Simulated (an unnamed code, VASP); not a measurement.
# Two plane-wave programs on AgCl

File INCAR:

```
SYSTEM = AgCl
  PREC = Accurate
  ENCUT = 520
  EDIFF = 1E-7
  ISMEAR = 0
  SIGMA = 0.02
  LREAL = .False.
  LASPH = .True.
  NELM = 100
  ALGO = Normal
  ISIF = 2
  LWAVE = .False.
  LCHARG = .False.
  NBANDS = 16
```

KPOINTS

```
Automatic mesh
0
Gamma
  8 8 8
  0 0 0
```

POSCAR

```
AgCl
1.0
    0.0000000000      2.8516578765      2.8516578765
    2.8516578765      0.0000000000      2.8516578765
    2.8516578765      2.8516578765      0.0000000000
Ag Cl
1 1
Direct
    0.5000000000      0.5000000000      0.5000000000
    0.0000000000      0.0000000000      0.0000000000
```

Input for the unnamed code:

```yaml
crystal:
  lattice:
    - [0.0, 2.8516578765, 2.8516578765]
    - [2.8516578765, 0.0, 2.8516578765]
    - [2.8516578765, 2.8516578765, 0.0]
  atoms:
    - { symbol: Ag, position: [0.5, 0.5, 0.5] }
    - { symbol: Cl, position: [0.0, 0.0, 0.0] }
basis:
  ecutwfc: 420
kpoints:
  mp_grid: { grid: [8, 8, 8] }
hamiltonian:
  xc: lda
scf:
  occupations: { method: gaussian, width: 0.02 }
output:
  forces: true
  stress: true
  eigenvalues: true
```

Alike in both runs: task single point; functional LDA; k mesh 8 × 8 × 8; occupations gaussian, width 0.02 eV; no spin polarisation.

```csv
,VASP,unnamed code
version,VASP 6.6.1,unnamed code
potentials or method,"VASP PAW LDA potentials, release 64 (Ag, Cl)","scalar-relativistic, plane waves, PAW"
plane-wave cutoff (eV),520,420
valence electrons in the cell,18,26
```

```tsv
	VASP	unnamed code	unnamed code less VASP
gap on the k mesh at the Fermi level (eV)	0.67	0.64	-0.026
least direct gap on the mesh (eV)	2.64	2.61	-0.024
pressure (GPa)	-8.0	-8.0	+0.01
```

The two sets of potentials don't hold the same shells in valence.

A k mesh can miss the band edges.

Run times:

|  | unnamed code | VASP |
| --- | --- | --- |
| wall time | 2.9 s | not given |
| run on | 1 thread | 1 core |
| processor | not recorded | Intel Xeon Platinum 8259CL (Skylake/Cascade Lake) |
| launch command | `dft run input.yaml --threads 1 --pin off --max-ram 1331MiB --backend cpu --events-out ev --progress --plain --runs-dir out` | `mpirun -np 1 vasp_std > vasp.out` |

Each run was timed once on a shared host, so it is rough. A run may also have computed things that aren't shown. The unnamed code was a development build.
